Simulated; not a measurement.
# Ba2NCl under changes of volume

One of the cells (28.274 Å³/atom); the others are scaled copies at fixed shape and fractional positions:

```xyz
4
Lattice="2.0661 1.1929 7.6479 -2.0661 1.1929 7.6479 0.0000 -2.3858 7.6479" Properties=species:S:1:pos:R:3 pbc="T T T"
Ba    0.0000    0.0000   17.6333
Ba    0.0000    0.0000    5.3105
Cl    0.0000    0.0000    0.0000
N     0.0000    0.0000   11.4719
```

The cell comes from a database or a generator and needn't be the stable form of this composition.

```yaml
Program: an electronic-structure code
Functional: PBE
Potentials_or_basis: built-in PAW
Cutoff: "420 eV (not typed: the program's choice for these potentials)"
k_mesh: 8 × 8 × 8
Occupations: fermi-dirac, width 0.05 eV
Spin: no spin polarisation
```

| volume (Å³/atom) | energy over the lowest point (meV/atom) | pressure (GPa) | gap on the mesh (eV) | largest force (eV/Å) |
| --- | --- | --- | --- | --- |
| 26.578 | 12.96 | 2.8 | 0.94 | 0.084 |
| 27.143 | ? | ? | ? | ? |
| 27.709 | 0.81 | 0.7 | 1.04 | 0.060 |
| 28.274 | 0.00 | -0.2 | 1.09 | 0.125 |
| 28.840 | 2.23 | -1.0 | 1.13 | 0.188 |
| 29.405 | 7.17 | -1.8 | 1.16 | 0.247 |
| 29.971 | 14.53 | -2.4 | 1.19 | 0.302 |

Task: What does the run at 27.143 Å³/atom give?

Result: Energy over the lowest point 4.99 meV/atom; pressure 1.7 GPa; gap on the mesh 1.00 eV; largest force 0.010 eV/Å.

Worked out: A Birch-Murnaghan fit of order 3 (a polynomial in V^(-2/3)) to the other rows has its minimum at 28.13 Å³/atom with B0 = V·E''(V) = 44 GPa and B' = 4.5 at fixed shape and positions, which overstates the stiffness. It gives 5.00 meV/atom at 27.143 Å³/atom, against the run's 4.99, and -dE/dV = 1.7 GPa, against 1.7. A parabola through the other rows of the gap, of slope 2.52 eV per unit of ln V (its deformation potential) there, gives 0.99 eV, against the run's 1.00.

Energies are extrapolated to zero smearing.

Caveats: spin-orbit coupling is left out, which moves the levels of the heavy elements.

A mesh can miss the band edges.

Cost: 7 timed runs behind this (PBE single point; inputs of 4 atoms) took 6.3 to 7.7 s of wall time each (median 7 s), on 2 threads of Intel Xeon at 2.7 GHz. Launch command: `dft run input.yaml --threads 2 --pin off --max-ram 5120MiB --backend cpu --events-out ev --progress --plain --runs-dir out`. The hosts were shared, so the times are rough. The program was a development build.
